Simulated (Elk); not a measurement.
MnAu: equation of state with PBEsol

MnAu:

```
Au Mn
1.0
     3.18872    0.00000    0.00000
     0.00000    3.18872    0.00000
     0.00000    0.00000    3.30986
Au Mn
1 1
Direct
  0.00000 0.00000 0.00000
  0.50000 0.50000 0.50000
```

The cell comes from a database or a generator and needn't be the stable form of this composition.

| Property | Result |
| --- | --- |
| Program | Elk 11.2.3 (patched build) |
| Task | equation of state |
| Functional | PBEsol |
| Potentials or basis | APW+lo converged |
| rgkmax | 10 |
| k mesh | 8 × 8 × 8 |
| Occupations | fermi-dirac, width 0.05 eV |
| Spin | collinear spin, ferromagnetic start |
| Seed fields in the spheres | [0.0, 4.0] a.u. |

| Item | Value |
| --- | --- |
| Equilibrium volume | 15.62 Å³/atom (rough: see the caveat) |
| Bulk modulus at fixed shape and positions | 128 GPa (rough) |

Energy against volume, from the lowest point:
| volume (Å³/atom) | energy (meV/atom) |
| --- | --- |
| 15.818 | 0.00 |
| 16.154 | 5.84 |
| 16.491 | 16.43 |
| 16.827 | 31.13 |
| 17.164 | 49.51 |

All runs of the series together: 77 min on 2 threads of Arm Neoverse V1, on a shared host.

Caveat: the minimum lies near or beyond the end of the volumes run; no other magnetic states were tried; the cell was scaled at fixed shape and fractional positions, which overstates the stiffness of a crystal with free parameters, most of all of layers and chains. The run has no spin-orbit coupling, so splittings on Au are missing.
